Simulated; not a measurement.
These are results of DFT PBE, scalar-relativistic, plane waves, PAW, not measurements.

Settings: cutoff 420 eV, Γ-centred mesh 16×16×16 on the computed 3-atom cell, Gaussian smearing of 0.10 eV; no spin polarisation.

Structure with the computed forces (eV/Å) in the last three columns:

```xyz
3
Lattice="-1.4170 1.4618 4.8926 1.4170 -1.4618 4.8926 1.6024 1.6472 -4.8926" Properties=species:S:1:pos:R:3:forces:R:3 pbc="T T T" pressure_GPa=18.37
Ti    0.0329    0.0800    3.4384   -0.0600   -0.7620   -2.9290
Ti    0.0329    0.0800    6.3469   -0.0600   -0.7620    2.9290
Pd   -0.0659   -0.1599    0.0000    0.1200    1.5240    0.0000
```

Stress tensor (GPa, compression positive):

```
21.15 -8.27  0.00
-8.27 16.65  0.00
 0.00  0.00 17.31
```

Timing: the PBE single point behind this (3 atoms in its input) took 98 s of wall time on one thread (processor not recorded). The program was a development build.
